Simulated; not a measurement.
Runs of the program on ZrB. Symmetry: Fm-3m, No. 225, cubic system. The conventional cell has a = 4.650 Å, b = 4.650 Å, c = 4.650 Å, α = 90.00°, β = 90.00°, γ = 90.00°. Around Zr (site symmetry m-3m) lie 6 B at 2.33 Å. B (site symmetry m-3m) is surrounded by 6 Zr at 2.33 Å.

| task | level | spin | U | cell | k mesh | cutoff (eV) | smearing | points for each segment of the path | hubbard projectors | double counting | other keys | mesh quality | gap on the mesh (eV) | pressure (GPa) |
| --- | --- | --- | --- | --- | --- | --- | --- | --- | --- | --- | --- | --- | --- | --- |
| topological invariants | LDA | SOC, no magnetisation | - | as given | 10 × 10 × 10 | 420 | cold 0.1 eV | 14 | - | - | - | not flagged | none | (a) |
| density of states | r2SCAN0 | off | - | as given | 5 × 5 × 5 | 500 | methfessel-paxton 0.05 eV | - | - | - | - | coarse | none | 36.1 |
| band structure | exchange-only PBE | SOC, no magnetisation | - | as given | 12 × 12 × 12 | 420 | fermi-dirac 0.05 eV | 14 | - | - | kpoints.mp_grid.grid = 12 × 12 × 12 | not flagged | none | 55.0 |
| ladder of functionals | PBE+D4 | collinear, random start | - | cell strained at random at fixed volume | 7 × 8 × 8 | 420 | fermi-dirac 0.1 eV | - | - | - | scf.initial_density.chi_scale = 0.3 | not flagged | none | 30.5 |
| single point | LC-wPBE+D3(BJ) | SOC, no magnetisation | - | as given | 5 × 5 × 5 | 420 | fermi-dirac 0.1 eV | - | - | - | - | coarse | none | 23.0 |
| atomic charges | LDA+U | SOC, no magnetisation | Zr d U = 6.2 eV | as given | 10 × 10 × 10 | 450 | fermi-dirac 0.1 eV | - | ortho-atomic (the default) | fll (the default) | hamiltonian.pseudopotentials = kind paw_fr; … | not flagged | none | 36.7 |

Alike in all rows: potentials or basis built-in PAW.

Q: Fill in the values left out.

A: (a) 24.9.

Caveats: some runs use coarse meshes; the PAW data sets come from PBE, with cores solved anew for the run's functional, which leaves a small shift of forces and pressure (some runs); the pressure on the cell as given is tens of GPa (some runs); so large a pressure means that the cell lies far from this level's equilibrium, or that cutoff or potentials fall short (some runs); the thresholds are loose for stress (some runs); pairwise dispersion overbinds metals, which lowers pressure and volume (some runs); the starting moments weren't kept (some runs); U without spin polarisation on a metal has little footing (some runs).

A k mesh can miss the band edges, and rows without SOC leave out spin-orbit coupling on Zr.

A gap of «none» marks a metal or a gap under the smearing width.

Time and hardware: 6 timed runs behind this (inputs of 2 atoms) needed 12 s to 2 min of wall time each (median 21 s), on one thread of Arm Neoverse V1. For example: LC-wPBE+D3(BJ) single point with spin-orbit coupling, 2 min. Launch command: `dft run input.yaml --threads 1 --pin off --max-ram 2560MiB --backend cpu --events-out ev --progress --plain --runs-dir out`. The hosts were shared with other jobs. The program was a development build.
